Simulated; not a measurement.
Runs of the program on AgCl (Chlorargyrite). The structure is cubic, space group Fm-3m (No. 225). Conventional cell: a = 5.470 Å, b = 5.470 Å, c = 5.470 Å, α = 90.00°, β = 90.00°, γ = 90.00°. Around Ag (site symmetry m-3m) lie 6 Cl at 2.73 Å. Around Cl (site symmetry m-3m) lie 6 Ag at 2.73 Å.

| task | level | potentials or basis | k mesh | cutoff (eV) | basis error allowed | gap on the mesh (eV) | pressure (GPa) |
| --- | --- | --- | --- | --- | --- | --- | --- |
| band structure | PBEsol | all-electron LAPW, scalar-relativistic | 8 × 8 × 8 | 217 | 0.001 eV/atom | 0.73 | -0.7 |
| band structure | r2SCAN | all-electron LAPW, scalar-relativistic | 8 × 8 × 8 | 217 | 0.001 eV/atom | 1.48 | (a) |
| single point | HSE06 | all-electron PAW datasets made for the crystal | 6 × 6 × 6 | 290 | - | 2.40 | 3.7 |
| single point | PBE0 | all-electron PAW datasets made for the crystal | 6 × 6 × 6 | 290 | - | 3.10 | 3.6 |
| band structure | LDA | all-electron LAPW, scalar-relativistic | 8 × 8 × 8 | 217 | 0.001 eV/atom | (b) | -3.8 |
| single point | PBEsol | all-electron PAW datasets made for the crystal | 6 × 6 × 6 | 260 | - | 0.73 | -0.7 |

Alike in all rows: no spin polarisation; cell as given; smearing fermi-dirac 0.05 eV.

Task: Estimate the missing entries.

Result: (a) 2.3; (b) 0.61.

A k mesh can miss the band edges, and the runs leave out spin-orbit coupling on Ag.

The runs don't all hold the same shells in valence.

Wall times with 2 atoms in the input: PBEsol single point, 2 s on 2 threads; LDA band structure, 7.2 s on one thread; PBEsol band structure, 7.4 s on one thread; r2SCAN band structure, 9.9 s on one thread; PBE0 single point, 7.2 min on one thread; HSE06 single point, 7.7 min on one thread. They ran on various AMD EPYC and Arm Neoverse processors. This isn't a like-for-like benchmark. The hosts were shared with other jobs. The program was a development build.
